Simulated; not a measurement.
Here is a calculation.

input.yaml

```yaml
crystal:
  lattice:
    - [2.98806613, 0.0, 0.0]
    - [0.0, 2.98806613, 0.0]
    - [0.0, 0.0, 2.98806613]
  atoms:
    - { symbol: Ni, position: [0.0, 0.0, 0.0], spin: 1.0 }
    - { symbol: Ti, position: [0.5, 0.5, 0.5], spin: 1.0 }
kpoints:
  mp_grid: { grid: [9, 9, 9] }
scf:
  occupations: { method: gaussian, width: 0.018 }
hamiltonian:
  xc: pbe
  pseudopotentials: { kind: all_electron, lapw: { basis_error: 0.001 } }
magnetization:
  spin_polarized: true
output:
  forces: true
  stress: true
  eigenvalues: true
```

Potentials or basis: all-electron LAPW, scalar-relativistic.

Run with:

```sh
$ dft run input.yaml --threads 2 --pin off --max-ram 6144MiB --backend cpu --events-out ev --progress --plain --runs-dir out
```

(1) What does it give for the net moment?

(2) Estimate the site moments.

Results:

(1) 0.35 μB per cell.

(2) Ni +0.16; Ti +0.16 μB.

The PBE single point behind this (2 atoms in its input) took 4.3 s on 2 threads of AMD EPYC 9R45 (Zen 5), with a peak memory of 0.48 GiB. The host was shared with other jobs. The program was a development build.
